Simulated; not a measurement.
Crystal: ZrTiN2.

```xyz
4
Lattice="3.1587 0.0000 0.0000 0.0000 3.1587 0.0000 0.0000 0.0000 4.4597" Properties=species:S:1:pos:R:3 pbc="T T T"
Zr    0.0000    0.0000    0.0000
Ti    1.5794    1.5794    2.2298
N     1.5794    1.5794    0.0000
N     0.0000    0.0000    2.2298
```

The cell comes from a database or a generator and needn't be the stable form of this composition.

| Quantity | Value |
| --- | --- |
| Program | unnamed code |
| Task | relaxation of cell and atoms |
| Functional | LDA |
| Potentials or basis | built-in PAW |
| Cutoff | 420 eV (not typed: the program's choice for these potentials) |
| k mesh | 6 × 6 × 5 |
| Occupations | fermi-dirac, width 0.05 eV |
| Spin | no spin polarisation |
| Hubbard terms | Ti d U = 4 eV, Zr d U = 4 eV |

At the start: volume 11.12 Å³/atom.

How do energy, volume and symmetry change on relaxing?

It ends after 8 steps and the volume is 10.68 Å³/atom (-4.0 %); space group P4/mmm (No. 123, to 0.05 Å).

The path:
| step | energy change (eV) | largest force (eV/Å) | volume (Å³) |
| --- | --- | --- | --- |
| 1 | 0.0000 | 0.0000 | 44.50 |
| 2 | -0.0641 | 0.0000 | 42.29 |
| 3 | -0.0669 | 0.0000 | 42.77 |
| 4 | -0.0670 | 0.0000 | 42.75 |
| 5 | -0.0670 | 0.0000 | 42.75 |
| 6 | -0.0620 | 0.0000 | 42.75 |
| 7 | -0.0621 | 0.0000 | 42.72 |
| 8 | -0.0621 | 0.0000 | 42.72 |

Final structure:
```xyz
4
Lattice="3.1247 0.0000 0.0000 0.0000 3.1247 0.0000 0.0000 0.0000 4.3758" Properties=species:S:1:pos:R:3 pbc="T T T"
Zr    0.0000    0.0000    0.0000
Ti    1.5623    1.5623    2.1879
N     1.5623    1.5623    0.0000
N     0.0000    0.0000    2.1879
```

Caveat: the plane-wave basis is chosen anew once the cell has moved, so the energies of steps on either side of that aren't comparable; the pressure holds a Pulay correction of +0.6 GPa for the finite cutoff; U without spin polarisation on a metal has little footing; the PAW data sets come from PBE, with cores solved anew for the run's functional, which leaves a small shift of forces and pressure.

Cost: the LDA+U cell relaxation behind this (4 atoms in its input) took 11 s on 2 threads of Arm Neoverse V2, with a peak memory of 0.38 GiB. The command was `dft run input.yaml --threads 2 --pin off --max-ram 5632MiB --backend cpu --events-out ev --progress --plain --runs-dir out`. The host was shared, and the program was a development build.
